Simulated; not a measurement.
## Replacing Se by S in NaLuSe2

```
CELL_PARAMETERS angstrom
4.01871 0.00000 0.00000
-2.00936 3.48030 0.00000
0.00000 -2.32020 6.83402
ATOMIC_POSITIONS crystal
Lu 0.50000 0.00000 0.50000
Na 0.00000 0.00000 0.00000
Se 0.24146 0.48292 0.72438
Se 0.75854 0.51708 0.27562
```

Method: r2SCAN, PAW datasets, plane waves to 500 eV, 8×8×8 Γ-centred mesh, fermi-dirac occupations of width 0.100 eV. Spin: none. Single points at fixed atoms.

Now every Se is replaced by S on the same fractional sites, and the cell goes from 23.90 to 22.70 Å³ an atom (a = 3.951 Å, b = 3.951 Å, c = 7.095 Å, α = 106.17°, β = 90.00°, γ = 120.00°; 8×8×8 Γ-centred mesh, fermi-dirac occupations of width 0.100 eV).

Question: How do gap, charges, pressure and binding respond?

Answer: The runs give:

```
                  quantity  NaLuSe2  NaLuS2
      gap on the mesh (eV)     2.29    2.78
            pressure (GPa)      2.0    -3.1
formation energy (eV/atom)   -1.933  -2.101
```

Mean Bader charges in e: Se -1.39 becomes S -1.44; Lu +1.92 → +2.01, Na +0.86 → +0.87. S is about as electronegative as Se (Pauling 2.58 against 2.55), and the charges barely move. The gap on the mesh goes from 2.29 to 2.78 eV. At these unrelaxed cells the formation energy of NaLuS2 is the lower, by 0.17 eV an atom.

Origins: NaLuSe2, a known structure type with other elements put in, at an estimated volume; NaLuS2, a database entry at a slightly scaled volume. An invented cell need not be a known compound.

Caveats: atoms and cells are not relaxed; pressure is positive in compression; a dash marks a value that doesn't apply or isn't given.

Run times: of two timed runs behind this (inputs of 4 atoms), the shorter took 45 s of wall time and the longer 61 s, on one thread (processor not recorded). The program was a development build.
